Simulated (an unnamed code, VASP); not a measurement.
# BAs: VASP and the unnamed code over several settings

```
CELL_PARAMETERS angstrom
0.00000 2.38850 2.38850
2.38850 0.00000 2.38850
2.38850 2.38850 0.00000
ATOMIC_POSITIONS crystal
As 0.75000 0.75000 0.75000
B 0.00000 0.00000 0.00000
```

Single points on this cell with VASP 6.6.1 and the unnamed code. Each row is one pair of runs. Alike in all rows: spin: off; k mesh: 10 × 10 × 10.

| level | smearing | VASP's potentials, cutoff | unnamed code's potentials, cutoff | gap on the k mesh at the Fermi level (eV), VASP | gap on the k mesh at the Fermi level (eV), the unnamed code | least direct gap on the mesh (eV), VASP | least direct gap on the mesh (eV), the unnamed code | pressure (GPa), VASP | pressure (GPa), the unnamed code |
| --- | --- | --- | --- | --- | --- | --- | --- | --- | --- |
| RPBE | gaussian, width 0.05 eV | VASP PAW PBE potentials, release 64 (As, B), 520 eV | unnamed-code PAW, 420 eV | 1.21 | 1.22 | 3.28 | 3.28 | 6.0 | 5.4 |
| LDA | fermi-dirac, width 0.05 eV | VASP PAW LDA potentials, release 64 (As, B), 520 eV | JTH PAW LDA, 1350 eV | 1.12 | 1.13 | 3.25 | 3.25 | -3.1 | -4.0 |
| LDA | fermi-dirac, width 0.05 eV | VASP PAW LDA potentials, release 64 (As, B), 520 eV | unnamed-code PAW, 420 eV | 1.12 | 1.13 | 3.25 | 3.25 | -3.1 | -3.9 |

Gap on the k mesh at the fermi level (eV): the two programs differ by at most 0.01; least direct gap on the mesh (eV): the two programs differ by at most 0.007; pressure (GPa): the two programs differ by at most 0.93.

Caveats: the PAW data sets were made with another functional, which shifts forces and pressure a little (VASP); the PAW data sets come from PBE, with cores solved anew for the run's functional, which leaves a small shift of forces and pressure (unnamed code).

Wall times: RPBE single point in the unnamed code, 1.3 s on 2 threads; LDA single point in the unnamed code (2 runs), 0.73 to 3.5 s each on 2 threads. They ran on various AMD EPYC and Intel Xeon processors. The hosts were shared, so the times are rough. The unnamed code was a development build.
